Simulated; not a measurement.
## Sb on a Si site in Si

Method: DFT LDA, scalar-relativistic, plane waves, PAW. (420 eV cutoff, 3×3×3 k-mesh, Gaussian smearing of 0.02 eV, collinear spin in charge 0 alone)

Host crystal, relaxed:

```
CELL_PARAMETERS angstrom
0.00000 2.70097 2.70097
2.70097 0.00000 2.70097
2.70097 2.70097 0.00000
ATOMIC_POSITIONS crystal
Si 0.75000 0.75000 0.75000
Si 0.50000 0.50000 0.50000
```

Supercell of 32 atoms, rows in host cell vectors: 1 1 -3; -3 1 1; 1 1 1. Atoms relax at the host's cell from a start displaced at random by 0.06 Å near the defect, so other minima may exist. The cell is small, so energies carry finite-size errors of tenths of an eV. The host's Kohn–Sham gap is 0.44 eV. Charged cells are corrected for image charges with the computed static dielectric tensor (mean 13.3) and aligned with the host's potential at far atoms (alignment terms reach 0.35 eV; the program doubts the alignment in some charges, where it is up to 0.35 eV). No band-filling term is added, and the Fermi level counts from the host's valence band top.

Spin-orbit coupling is left out, which matters for the bands and energies of heavy elements. Starting moments were lost in some runs.

Defect: Sb on a Si site at (0.750, 0.750, 0.750) of the host cell.

Task: Does the neutral defect carry a moment, and how do its surroundings relax?

Result: It adds no moment. The nearest neighbours before are 4 Si at 2.34 Å; after relaxation the atoms near the site are 4 Si at 2.54 Å; the largest move is 0.20 Å.

Task: Charges +1, 0 were computed. Which is stable where in the gap?

Result: Among the charges computed the stable one is +1 at the valence band top, changing to 0 at 0.35 eV. In charge 0 the cell has partly filled bands: a level of the defect may be part filled, the carrier may sit in the host's bands, or levels may cross between the k points, so transitions that involve it are doubtful. Without the alignment that the program doubts, the level (+1/0) would lie at 0.70 eV, outside the gap, so these runs don't decide whether the defect changes charge there. Levels between neighbouring charges: (+1/0) 0.35 eV.

Cost: 3 runs of about 33 core-minutes in all, on Intel Xeon Processor @ 2.10GHz (Emerald Rapids) (shared hosts).